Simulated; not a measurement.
Method: DFT PBE, scalar-relativistic, plane waves, PAW. Settings: cutoff 420 eV, Γ-centred meshes spaced at most about 0.3 Å⁻¹, and about 0.25 Å⁻¹ or finer for metals (2π included), Gaussian smearing. No spin polarisation.

All energies are static (0 K, no zero-point motion).

Problem. Order these relaxed structures of BiS2 by energy, lowest first, with the energy over the lowest of them.
A.

```
Bi S
1.0
     6.29540    0.00000    0.00000
     0.00000    6.29540    0.00000
     0.00000    0.00000    4.28738
Bi S
2 4
Direct
  0.00000 0.00000 0.00000
  0.50000 0.50000 0.50000
  0.30822 0.30822 0.00000
  0.69178 0.69178 0.00000
  0.19178 0.80822 0.50000
  0.80822 0.19178 0.50000
```

B.

```
Bi S
1.0
    -2.78376    2.78376    5.24193
     2.78376   -2.78376    5.24193
     2.78376    2.78376   -5.24193
Bi S
2 4
Direct
  0.15341 0.15341 0.00000
  0.84659 0.84659 0.00000
  0.40002 0.90002 0.50000
  0.09998 0.59998 0.50000
  0.59998 0.09998 0.50000
  0.90002 0.40002 0.50000
```

C.

```
Bi S
1.0
    -3.31794    3.31794    3.05031
     3.31794   -3.31794    3.05031
     3.31794    3.31794   -3.05031
Bi S
2 4
Cartesian
  0.0000 3.3179 1.5252
  0.0000 0.0000 0.0000
  0.0000 1.6590 3.8129
  3.3179 1.6590 0.7626
  1.6590 0.0000 2.2877
  1.6590 3.3179 -0.7626
```

Solution. B (0 meV/atom), A (36 meV/atom), C (393 meV/atom). Forms: B I4/mmm; A rutile type, P4_2/mnm; C I4_1/amd. Counting S atoms around Bi (those within 1.25 times the shortest such distance or 1.15 times the sum of covalent radii): B has Bi 4; A has Bi 6; C has Bi 4. B holds S–S pairs (shortest 2.10 Å) (bonds between like non-metal atoms; other contacts aren't counted). All come from invented guesses. The lowest form computed isn't among them: it has space group C2/m (No. 12), 25.7 Å³/atom, is reached from a Materials Project cell and lies 298 meV/atom below the best shown.

No dispersion correction is applied, so the spacing and binding between layers, chains or molecules are poorly described (I4/mmm), and this can change margins and order among such cells. Spin–orbit coupling, which can matter for Bi, is left out. Cells relaxed within their symmetry can be saddle points. Some types were kept out of the candidates beforehand, so the set may lack a known form.
